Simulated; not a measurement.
The system is GaSb.

```
Sb Ga
1.0
    -2.75343    2.75343    1.59071
     2.75343   -2.75343    1.59071
     2.75343    2.75343   -1.59071
Sb Ga
1 1
Direct
  0.00000 0.00000 0.00000
  0.75000 0.25000 0.50000
```

Measurements of this composition are mostly on another form, of space group No. 216.

| Quantity | Value |
| --- | --- |
| Program | unnamed code |
| Task | single point |
| Functional | PBE |
| Potentials or basis | all-electron LAPW, scalar-relativistic |
| Cutoff | 228 eV (chosen from the basis error) |
| Basis error allowed | 0.001 eV/atom |
| k mesh | 10 × 10 × 10 |
| Occupations | fermi-dirac, width 0.05 eV |
| Spin | no spin polarisation |

On this cell: pressure 0.2 GPa; largest force under 0.003 eV/Å; band gap on the k mesh none (metal or under the smearing width).

The same run follows on a disturbed copy (atoms moved at random, drawn with an rms of 0.05 Å):

```
CELL_PARAMETERS angstrom
-2.75343 2.75343 1.59071
2.75343 -2.75343 1.59071
2.75343 2.75343 -1.59071
ATOMIC_POSITIONS crystal
Sb 0.99705 0.99657 0.00447
Ga 0.75229 0.24641 0.48979
```

**Question.** What changes?

**Answer.** The energy (extrapolated to zero smearing) moves by +3.3 meV/atom; pressure 0.2 GPa; largest force 0.205 eV/Å; band gap on the k mesh none (metal or under the smearing width).

Forces on the atoms (eV/Å):
```
Sb  -0.188 -0.077  0.028
Ga   0.188  0.077 -0.028
```

Stress tensor (GPa, compression positive):
```
 0.94 -0.02 -0.41
-0.02  0.18  0.18
-0.41  0.18 -0.39
```

Of two timed runs behind this (PBE single point; inputs of 2 atoms), the shorter took 48 s of wall time and the longer 4.1 min, on one thread of Intel Xeon Platinum 8488C (Sapphire Rapids). Launch command: `dft run input.yaml --threads 1 --pin off --max-ram 3072MiB --backend cpu --events-out ev --progress --plain --runs-dir out`. The hosts were shared with other jobs. The program was a development build.
